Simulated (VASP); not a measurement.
# TiO (P-62m) in VASP: notebook

Runs on TiO. Level: PBE. Tasks: single point.

Everything below comes from runs of VASP 6.6.1. Logs are shortened: lines on timing, memory, paths and dates and some standing lists are left out, and cuts for length are marked.

## Step 1: The structure

It takes space group P-62m (No. 189, hexagonal). Conventional cell: a = 4.989 Å, b = 4.989 Å, c = 2.873 Å, α = 90.00°, β = 90.00°, γ = 120.00°. Ti (site symmetry -62m) has 3 O at 1.97 Å as nearest neighbours. Around Ti (site symmetry -6) lie 6 O at 2.10 Å. O (site symmetry m2m) has 5 Ti at 1.97 to 2.10 Å as nearest neighbours.

The cell comes from a database or a generator and needn't be the stable form of this composition.

## Step 2: Single point, PBE

The input, INCAR:

```
ADDGRID = F
ALGO = Normal
EDIFF = 1E-8
ENCUT = 900
GGA = PE
ISIF = 2
ISMEAR = 0
LASPH = T
LCHARG = F
LREAL = F
LWAVE = F
NELM = 100
PREC = Accurate
SIGMA = 0.02
```

The input, KPOINTS:

```
k-points
0
Gamma
  5 5 7
```

The input, POSCAR:

```
TiO
1.0
    4.9890877720      0.0000000000      0.0000000000
   -2.4945438860      4.3206767523      0.0000000000
    0.0000000000      0.0000000000      2.8733134400
Ti O
3 3
Direct
    0.0000000000      0.0000000000      0.0000000000
    0.3333333333      0.6666666667      0.5000000000
    0.6666666667      0.3333333333      0.5000000000
    0.0000000000      0.3944407600      0.0000000000
    0.3944407600      0.0000000000      0.0000000000
    0.6055592400      0.6055592400      0.0000000000
```

Potentials or basis: VASP PAW PBE potentials, release 64 (Ti_sv, O).

Started as:

```bash
> cat potpaw_PBE.64/Ti_sv/POTCAR potpaw_PBE.64/O/POTCAR > POTCAR
> mpirun -np 1 vasp_std > vasp.out
```

OUTCAR:

```text
EDIFF = 1E-8
   ENCUT = 900
   GGA = PE
   ISIF = 2
   ISMEAR = 0
   LASPH = T
   LREAL = F
   NELM = 100
   PREC = Accurate

 ion  position               nearest neighbor table
   1  0.000  0.000  0.000-   5 1.97   4 1.97   6 1.97
   2  0.333  0.667  0.500-   5 2.10   5 2.10   4 2.10   4 2.10   6 2.10   6 2.10   3 2.88   3 2.88
                             3 2.88
   3  0.667  0.333  0.500-   4 2.10   4 2.10   5 2.10   5 2.10   6 2.10   6 2.10   2 2.88   2 2.88
                             2 2.88
   4  0.000  0.394  0.000-   1 1.97   3 2.10   3 2.10   2 2.10   2 2.10
   5  0.394  0.000  0.000-   1 1.97   2 2.10   2 2.10   3 2.10   3 2.10
   6  0.606  0.606  0.000-   1 1.97   2 2.10   2 2.10   3 2.10   3 2.10

  LATTYP: Found a hexagonal cell.
 ALAT       =     4.9890877720
 C/A-ratio  =     0.5759196012

  Lattice vectors:

 A1 = (   4.9890877720,   0.0000000000,   0.0000000000)
 A2 = (  -2.4945438860,   4.3206767523,   0.0000000000)
 A3 = (   0.0000000000,   0.0000000000,   2.8733134400)

Analysis of symmetry for initial positions (statically):
=====================================================================
 Subroutine PRICEL returns:
 Original cell was already a primitive cell.

 Routine SETGRP: Setting up the symmetry group for a
 hexagonal supercell.

 Subroutine GETGRP returns: Found 12 space group operations
 (whereof 12 operations were pure point group operations)
 out of a pool of 24 trial point group operations.

The static configuration has the point symmetry D_3h.

Analysis of symmetry for dynamics (positions and initial velocities):
=====================================================================
 Subroutine PRICEL returns:
 Original cell was already a primitive cell.

 Routine SETGRP: Setting up the symmetry group for a
 hexagonal supercell.

 Subroutine GETGRP returns: Found 12 space group operations
 (whereof 12 operations were pure point group operations)
 out of a pool of 24 trial point group operations.

The dynamic configuration has the point symmetry D_3h.

 Subroutine INISYM returns: Found 12 space group operations
 (whereof 12 operations are pure point group operations),
 and found     1 'primitive' translations

----------------------------------------------------------------------------------------

                                     Primitive cell

  volume of cell :      61.9378

  direct lattice vectors                    reciprocal lattice vectors
     4.989087772  0.000000000  0.000000000     0.200437444  0.115722612  0.000000000
    -2.494543886  4.320676752  0.000000000     0.000000000  0.231445224  0.000000000
     0.000000000  0.000000000  2.873313440     0.000000000  0.000000000  0.348030252

  length of vectors
     4.989087772  4.989087772  2.873313440     0.231445224  0.231445224  0.348030252

  position of ions in fractional coordinates (direct lattice)
     0.000000000  0.000000000  0.000000000
     0.333333333  0.666666667  0.500000000
     0.666666667  0.333333333  0.500000000
     0.000000000  0.394440760  0.000000000
     0.394440760  0.000000000  0.000000000
     0.605559240  0.605559240  0.000000000

  ion indices of the primitive-cell ions
   primitive index   ion index
                 1           1
                 2           2
                 3           3
                 4           4
                 5           5
                 6           6

----------------------------------------------------------------------------------------

 KPOINTS: k-points

Automatic generation of k-mesh.
 Grid dimensions read from file:
 generate k-points for:    5    5    7

 Generating k-lattice:

  Cartesian coordinates                     Fractional coordinates (reciprocal lattice)
     0.040087489  0.023144522  0.000000000     0.200000000  0.000000000  0.000000000
     0.000000000  0.046289045  0.000000000     0.000000000  0.200000000  0.000000000
     0.000000000  0.000000000  0.049718607     0.000000000  0.000000000  0.142857143

  Length of vectors
     0.046289045  0.046289045  0.049718607

  Shift w.r.t. Gamma in fractional coordinates (k-lattice)
     0.000000000  0.000000000  0.000000000

 Subroutine IBZKPT returns following result:
 ===========================================

 Found     20 irreducible k-points:

 Following reciprocal coordinates:
            Coordinates               Weight
  0.000000  0.000000  0.000000      1.000000
  0.200000  0.000000  0.000000      6.000000
  0.400000  0.000000  0.000000      6.000000
  0.200000  0.200000  0.000000      6.000000
  0.400000  0.200000  0.000000      6.000000
  0.000000  0.000000  0.142857      2.000000
[... 12 lines left out ...]
  0.200000  0.200000  0.428571     12.000000
  0.400000  0.200000  0.428571     12.000000
   k-points           NKPTS =     20   k-points in BZ     NKDIM =     20   number of bands    NBANDS=     32
   number of dos      NEDOS =    301   number of ions     NIONS =      6
   total plane-waves  NPLWV =  70000
   dimension x,y,z NGX =    50 NGY =   50 NGZ =   28
   dimension x,y,z NGXF=   100 NGYF=  100 NGZF=   56
   ions per type =               3   3
   NGX,Y,Z   is equivalent  to a cutoff of  16.66, 16.66, 16.20 a.u.
   NGXF,Y,Z  is equivalent  to a cutoff of  33.32, 33.32, 32.40 a.u.
 SYSTEM =  unknown system
   PREC   = accura    normal or accurate (medium, high low for compatibility)
   ISTART =      0    job   : 0-new  1-cont  2-samecut
   ICHARG =      2    charge: 1-file 2-atom 10-const
   ISPIN  =      1    spin polarized calculation?
   LNONCOLLINEAR =      F non collinear calculations
   LSORBIT =      F    spin-orbit coupling
   LASPH  =      T    aspherical Exc in radial PAW
   ENCUT  =  900.0 eV  66.15 Ry    8.13 a.u.  12.20 12.20  7.03*2*pi/ulx,y,z
   NELM   =    100;   NELMIN=  2; NELMDL= -5     # of ELM steps
   EDIFF  = 0.1E-07   stopping-criterion for ELM
   LREAL  =      F    real-space projection
   EDIFFG = 0.1E-06   stopping-criterion for IOM
   NSW    =      0    number of steps for IOM
   IBRION =     -1    ionic relax: 0-MD 1-quasi-New 2-CG
   NFREE  =      0    steps in history (QN), initial steepest desc. (CG)
   ISIF   =      2    stress and relaxation
   ISYM   =      2    0-nonsym 1-usesym 2-fastsym
   POTIM  = 0.5000    time-step for ionic-motion
   TEBEG  =    0.0;   TEEND  =   0.0 temperature during run
   PSTRESS=    0.0 pullay stress
   NELECT =      54.0000    total number of electrons
   NUPDOWN=      -1.0000    fix difference up-down
   EMIN   =  10.00;   EMAX   =-10.00  energy-range for DOS
   EFERMI =   0.00;   METHOD = LEGACY
   ISMEAR =     0;   SIGMA  =   0.02  broadening in eV -4-tet -1-fermi 0-gaus
   EFERMI_NEDOS =   21; number of points for ismear=-14 and -15
   IALGO  =     38    algorithm
   IMIX   =      4    mixing-type and parameters
     AMIX     =   0.40;   BMIX     =  1.00
     AMIX_MAG =   1.60;   BMIX_MAG =  1.00
  volume/ion in A,a.u.               =      10.32        69.66
  Fermi-wavevector in a.u.,A,eV,Ry     =   1.563942  2.955423 33.278709  2.445916
  Thomas-Fermi vector in A             =   2.666639
   LORBIT       =      0    0 simple, 1 ext, 2 COOP (PROOUT), +10 PAW based schemes
   GGA     = PE    functional components
   LHFCALC =     F    Hartree Fock is set to
   AEXX    =    0.0000 exact exchange contribution
   IVDW    =     0    specifies the selected vdW correction
   LEPSILON=     F    determine dielectric tensor
   LRPA    =     F    only Hartree local field effects (RPA)
 non-spin polarized calculation
 Gauss-broadening in eV      SIGMA  =   0.02
  energy-cutoff  :      900.00
  volume of cell :       61.94
 maximum number of plane-waves:      3820
 NGX is ok and might be reduce to    50
   NGX = 25   NGY = 25   NGZ = 15

 number of electron      54.0000007 magnetization

 Free energy of the ion-electron system (eV)
  ---------------------------------------------------
  ext. energy  EPLUGINS =         0.00000000
  ---------------------------------------------------
  free energy    TOTEN  =       -53.80900919 eV

  energy without entropy =      -53.80819689  energy(sigma->0) =      -53.80860304

 E-fermi :  10.7706     XC(G=0): -12.4662

 val. band max:       10.7572475696   @ k =   0.2000   0.0000   0.1429
 cond. band min:      10.7895045970   @ k =   0.2000   0.0000   0.4286
 fundamental gap:      0.0322570274
 Fermi energy:        10.7705512936

 k-point     1 :       0.0000    0.0000    0.0000
  band No.  band energies     occupation
      1     -47.6149      2.00000
      2     -47.5357      2.00000
      3     -47.0624      2.00000
      4     -24.0729      2.00000
      5     -24.0729      2.00000
      6     -23.7803      2.00000
[... 24 lines left out ...]
     31      11.4694      0.00000
     32      11.4694      0.00000

 k-point     2 :       0.2000    0.0000    0.0000
  band No.  band energies     occupation
      1     -47.6079      2.00000
      2     -47.5422      2.00000
      3     -47.0629      2.00000
      4     -24.0997      2.00000
      5     -24.0643      2.00000
      6     -23.7606      2.00000
[... 24 lines left out ...]
     31      11.3206      0.00000
     32      11.5837      0.00000

 k-point     3 :       0.4000    0.0000    0.0000
  band No.  band energies     occupation
      1     -47.5920      2.00000
      2     -47.5575      2.00000
      3     -47.0638      2.00000
      4     -24.1356      2.00000
      5     -24.0035      2.00000
      6     -23.8063      2.00000
[... 24 lines left out ...]
     31      11.8996      0.00000
     32      11.9768      0.00000

 k-point     4 :       0.2000    0.2000    0.0000
  band No.  band energies     occupation
      1     -47.5960      2.00000
      2     -47.5536      2.00000
      3     -47.0636      2.00000
      4     -24.1115      2.00000
      5     -24.0417      2.00000
      6     -23.7907      2.00000
[... 24 lines left out ...]
     31      11.7239      0.00000
     32      12.0598      0.00000

 k-point     5 :       0.4000    0.2000    0.0000
  band No.  band energies     occupation
      1     -47.5826      2.00000
      2     -47.5667      2.00000
      3     -47.0641      2.00000
      4     -24.1160      2.00000
      5     -23.9788      2.00000
      6     -23.8851      2.00000
[... 444 lines left out ...]
     31      11.8784      0.00000
     32      12.3412      0.00000

 k-point    18 :       0.4000    0.0000    0.4286
  band No.  band energies     occupation
      1     -47.5385      2.00000
      2     -47.5065      2.00000
      3     -47.0214      2.00000
      4     -24.3050      2.00000
      5     -24.1851      2.00000
      6     -23.9619      2.00000
[... 24 lines left out ...]
     31      12.2521      0.00000
     32      12.3033      0.00000

 k-point    19 :       0.2000    0.2000    0.4286
  band No.  band energies     occupation
      1     -47.5420      2.00000
      2     -47.5030      2.00000
      3     -47.0214      2.00000
      4     -24.3092      2.00000
      5     -24.1777      2.00000
      6     -23.9661      2.00000
[... 24 lines left out ...]
     31      11.8726      0.00000
     32      12.4396      0.00000

 k-point    20 :       0.4000    0.2000    0.4286
  band No.  band energies     occupation
      1     -47.5300      2.00000
      2     -47.5151      2.00000
      3     -47.0214      2.00000
      4     -24.2796      2.00000
      5     -24.2188      2.00000
      6     -23.9785      2.00000
[... 24 lines left out ...]
     31      12.1219      0.00000
     32      12.3803      0.00000

------------------------ aborting loop because EDIFF is reached ----------------------------------------

  FORCE on cell =-STRESS in cart. coord.  units (eV):
  Direction    XX          YY          ZZ          XY          YZ          ZX
  --------------------------------------------------------------------------------------
  -------------------------------------------------------------------------------------
  Total        1.5997953      1.5997953      0.7353089      0.0000000      0.0000000      0.0000000
  in kB       41.3827228     41.3827228     19.0206129      0.0000000      0.0000000      0.0000000
  external PRESSURE =      33.9286862 kB  Pullay stress =       0.0000000 kB

 VOLUME and BASIS-vectors are now :
 -----------------------------------------------------------------------------
  energy-cutoff  :      900.00
  volume of cell :       61.94
      direct lattice vectors                 reciprocal lattice vectors
     4.989087772  0.000000000  0.000000000     0.200437444  0.115722612  0.000000000
    -2.494543886  4.320676752  0.000000000     0.000000000  0.231445224  0.000000000
     0.000000000  0.000000000  2.873313440     0.000000000  0.000000000  0.348030252

 POSITION                                       TOTAL-FORCE (eV/Angst)
 -----------------------------------------------------------------------------------
      0.00000      0.00000      0.00000        -0.000000      0.000000      0.000000
     -0.00000      2.88045      1.43666        -0.000000      0.000000      0.000000
      2.49454      1.44023      1.43666        -0.000000      0.000000      0.000000
     -0.98395      1.70425      0.00000         0.010739     -0.018600      0.000000
      1.96790      0.00000      0.00000        -0.021478      0.000000      0.000000
      1.51059      2.61643      0.00000         0.010739      0.018600     -0.000000
 -----------------------------------------------------------------------------------
    total drift:                                0.000001      0.000001     -0.000000

  FREE ENERGIE OF THE ION-ELECTRON SYSTEM (eV)
  ---------------------------------------------------
  free  energy   TOTEN  =       -53.8090091920 eV

  energy  without entropy=      -53.8081968944  energy(sigma->0) =      -53.80860304
```

Run time: 75 s. Hardware: 1 thread of Intel Xeon Platinum 8488C (Sapphire Rapids), shared host; peak memory 0.29 GiB.

Results:

```
Free energy            : -53.8090 eV
Pressure               : 3.4 GPa
Largest force          : 0.021 eV/Å
Band gap on the k mesh : none (metal or under the smearing width)
```

Forces on the atoms (eV/Å):
```
Ti   0.000  0.000  0.000
Ti   0.000  0.000  0.000
Ti   0.000  0.000  0.000
O    0.011 -0.019  0.000
O   -0.021  0.000  0.000
O    0.011  0.019  0.000
```

Levels at points of the mesh, in eV from the Fermi level:
```tsv
k point	band 24	band 25	band 26	band 27	band 28	band 29	band 30	band 31
(0.00, 0.00, 0.00)	-5.60	-3.49	-0.90	-0.89	-0.89	0.25	0.25	0.70
```

Caveat: semilocal functionals often make such compounds metallic where correlation or magnetic order opens a gap, which also shifts bond lengths.

## Step 3: Single point, PBE

INCAR is that of step 2.

KPOINTS is that of step 2.

The input, POSCAR:

```
TiO
1.0
    4.9890877720      0.0000000000      0.0000000000
   -2.4945438860      4.3206767523      0.0000000000
    0.0000000000      0.0000000000      2.8733134400
Ti O
3 3
Direct
    0.0160160000      0.0072290000     -0.0050380000
    0.3235960000      0.6568090000      0.4991360000
    0.6571210000      0.3260330000      0.4740560000
   -0.0081450000      0.3758410000      0.0271620000
    0.3870990000     -0.0125600000      0.0093680000
    0.6028860000      0.6045570000      0.0196310000
```

Potentials or basis: VASP PAW PBE potentials, release 64 (Ti_sv, O).

Started as:

```bash
> cat potpaw_PBE.64/Ti_sv/POTCAR potpaw_PBE.64/O/POTCAR > POTCAR
> mpirun -np 1 vasp_std > vasp.out
```

It took 6 min on 1 thread of Intel Xeon Platinum 8488C (Sapphire Rapids), shared host; peak memory 0.46 GiB.

The run converged. Its results:

```
Free energy            : -53.5140 eV
Pressure               : 6.2 GPa
Largest force          : 2.074 eV/Å
Band gap on the k mesh : none (metal or under the smearing width)
```

Forces in eV/Å, atoms in the order of the input:
```
Ti  -1.133 -1.500  0.473
Ti   0.336  0.069  0.787
Ti   0.254  0.055  2.058
O   -0.318  0.896 -1.333
O    0.579  0.245 -0.834
O    0.282  0.236 -1.152
```

Stress tensor (GPa, compression positive):
```
 9.36 -2.52 -0.25
-2.52  5.55  0.25
-0.25  0.25  3.60
```

Levels at points of the mesh, in eV from the Fermi level:
| k point | band 25 | band 26 | band 27 | band 28 | band 29 | band 30 |
| --- | --- | --- | --- | --- | --- | --- |
| (0.00, 0.00, 0.00) | -3.41 | -0.95 | -0.91 | -0.78 | 0.22 | 0.40 |

Caveat: semilocal functionals often make such compounds metallic where correlation or magnetic order opens a gap, which also shifts bond lengths.

## Step 4: Single point, PBE

The input, INCAR:

```
ADDGRID = F
ALGO = Normal
EDIFF = 1E-6
ENCUT = 300
GGA = PE
ISIF = 2
ISMEAR = 0
LASPH = T
LCHARG = F
LREAL = F
LWAVE = F
NELM = 100
PREC = Accurate
SIGMA = 0.05
```

The input, KPOINTS:

```
k-points
0
Gamma
  2 2 2
```

The input, POSCAR:

```
TiO
1.0
    4.9890877720      0.0000000000      0.0000000000
   -2.4945438860      4.3206767523      0.0000000000
    0.0000000000      0.0000000000      2.8733134400
Ti O
3 3
Direct
    0.0000000000      0.0000000000      0.0000000000
    0.3333333333      0.6666666667      0.5000000000
    0.6666666667      0.3333333333      0.5000000000
    0.0000000000      0.3944407600      0.0000000000
    0.3944407600      0.0000000000      0.0000000000
    0.6055592400      0.6055592400      0.0000000000
```

Started as:

```bash
> cat potpaw_PBE.64/Ti_sv/POTCAR potpaw_PBE.64/O/POTCAR > POTCAR
> mpirun -np 1 vasp_std > vasp.out
```

Wall time 5.7 s (1 thread of Intel Xeon Platinum 8488C (Sapphire Rapids), shared host); peak memory 0.13 GiB.

The run converged, but a check on its numbers failed (symmetry, net force, bounds or a known fault of this set-up), so they aren't taken as properties of the crystal.

Caveat: the k mesh is coarse (spacing up to 1.09 Å⁻¹), so the values aren't converged; the cutoff lies under the usual one of these potentials, so the numbers hold a large basis-set error; the pressure on the cell as given is tens of GPa; semilocal functionals often make such compounds metallic where correlation or magnetic order opens a gap, which also shifts bond lengths.
